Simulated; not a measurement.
## SrFe₂As₂ (ThCr2Si2-type structure)

**What was measured.** From “Evidence for Coexistence of Superconductivity and Magnetism in Single Crystals of Co-doped SrFe2As2”, 2008, arxiv:0812.2091, for a powder of SrFe2As2: lattice constant a 3.928 ± 0.003 Å; lattice constant c 12.392 ± 0.009 Å.

Level of theory: DFT, r²SCAN, scalar-relativistic, collinear spin; plane waves to 500 eV with PAW datasets, Γ-centred 10×10×10 mesh, 0.05 eV Gaussian smearing; PAW files: the program's generated set soft_2.

```yaml
crystal:
  lattice:
    - [-1.94106, 1.94106, 6.50406]
    - [1.94106, -1.94106, 6.50406]
    - [1.94106, 1.94106, -6.50406]
  atoms:
    - { symbol: Sr, position: [0.00000, 0.00000, 0.00000] }
    - { symbol: Fe, position: [0.75000, 0.25000, 0.50000] }
    - { symbol: Fe, position: [0.25000, 0.75000, 0.50000] }
    - { symbol: As, position: [0.36698, 0.36698, 0.00000] }
    - { symbol: As, position: [0.63302, 0.63302, 0.00000] }
```

The Crystallography Open Database holds a cell of this formula and space group, from which this one stands far in volume, proportions or bonds. The database's entry of this formula in the relaxed cell's space group, I4/mmm, has axes of 3.924 × 3.924 × 12.364 Å and 19.04 Å³/atom (2008), the relaxed one 3.882 × 3.882 × 13.008 Å and 19.60.

Magnetic state: ferromagnetic, site spin moments Fe 2.99 μB.

The cell above was scaled in volume, and shape and atoms were relaxed at each volume within its symmetry. Energies are counted from the cell above.

Cell and atoms are those of this level's equilibrium.

```json
{"V (Å³/atom)": "18.82", "ΔE (meV/atom)": "6.4", "P (GPa)": "2.7", "largest moment (μB)": "2.92"}
{"V (Å³/atom)": "19.21", "ΔE (meV/atom)": "1.6", "P (GPa)": "1.2", "largest moment (μB)": "2.95"}
{"V (Å³/atom)": "19.60", "ΔE (meV/atom)": "0.0", "P (GPa)": "0.0", "largest moment (μB)": "2.99"}
{"V (Å³/atom)": "20.00", "ΔE (meV/atom)": "1.5", "P (GPa)": "-1.2", "largest moment (μB)": "3.02"}
{"V (Å³/atom)": "20.39", "ΔE (meV/atom)": "6.0", "P (GPa)": "-2.4", "largest moment (μB)": "3.04"}
```

Task: Can a bulk modulus be trusted from these points?

Result: No. The energies are smooth (scatter 0.01 meV/atom), but the fit's B0′ of 0.7 is out of the usual range: the curve is too flat or too lopsided over this range, or mesh noise enters, and a third-order form can't fix it.

The moment grows with the volume: wider spacing narrows the bands, and exchange then polarises them more fully.

**Against experiment.** Against the measured lattice constant a of SrFe2As2, 3.928 Å (powder; “Evidence for Coexistence of Superconductivity and Magnetism in Single Crystals of Co-doped SrFe2As2”, 2008, arxiv:0812.2091), the calculated 3.882 Å is off by -1.2 %. 2 values of this kind are on record (3.9259 to 3.928 Å); this one was drawn at random, those with a stated uncertainty first. Measured lattice constant c of SrFe2As2: 12.392 Å (powder; “Evidence for Coexistence of Superconductivity and Magnetism in Single Crystals of Co-doped SrFe2As2”, 2008, arxiv:0812.2091). This calculation gives 13.008 Å (+5.0 %). 2 values of this kind are on record (12.375 to 12.392 Å); this one was drawn at random, those with a stated uncertainty first. The calculation is for a static lattice, without zero-point motion or thermal expansion.

The run wasn't fully tested for a lower electronic state. Site moments are of spin, integrated over atomic spheres. The run is a metal.

Time and hardware: 5 of the runs behind this (inputs of 5 atoms) needed 2.3 to 3.8 min of wall time each (median 3.2 min), on 4 threads of Arm Neoverse V1. Launch command: `dft run input.yaml --threads 4 --pin off --max-ram 7168MiB --backend cpu --events-out ev --progress --plain --runs-dir out`. The hosts were shared with other jobs. The program was a development build.
